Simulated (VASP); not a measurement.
Wanted: the native input for a VASP 6.6.1 run.

```yaml
Task: single point
Functional: PBE
Potentials_or_basis: VASP PAW PBE potentials, release 64 (Hg, S)
Cutoff: 520 eV
k_mesh: 8 × 8 × 8
Occupations: gaussian, width 0.011 eV
Spin: no spin polarisation
Further_INCAR_settings: ALGO = Fast; EDIFF = 1e-06
```

The structure of HgS lies in POSCAR:

```
HgS
1.0
    0.0000000000      2.9258500000      2.9258500000
    2.9258500000      0.0000000000      2.9258500000
    2.9258500000      2.9258500000      0.0000000000
Hg S
1 1
Direct
    0.0000000000      0.0000000000      0.0000000000
    0.7500000000      0.7500000000      0.7500000000
```

Measurements of this composition are mostly on another form, of space group No. 152.

These files were run (other wordings do the same):

INCAR

```
SYSTEM = HgS
  PREC = Accurate
  ENCUT = 520
  EDIFF = 1E-6
  ISMEAR = 0
  SIGMA = 0.011
  LREAL = .False.
  LASPH = .True.
  NELM = 60
  ALGO = Fast
  ISIF = 2
  LWAVE = .False.
  LCHARG = .False.
  GGA = PE
```

KPOINTS

```
Automatic mesh
0
Gamma
  8 8 8
  0 0 0
```

Potentials or basis: VASP PAW PBE potentials, release 64 (Hg, S).

Run with:

```bash
$ cat potpaw_PBE.64/Hg/POTCAR potpaw_PBE.64/S/POTCAR > POTCAR
$ mpirun -np 1 vasp_std > vasp.out
```

It gave:

```json
{
 "Pressure": "4.6 GPa",
 "Band gap on the k mesh": "none (metal or under the smearing width)"
}
```

Wall time 15 s on 1 thread of Intel(R) Xeon(R) Platinum 8259CL CPU @ 2.50GHz (Skylake/Cascade Lake) (shared host), peak memory 0.18 GiB.
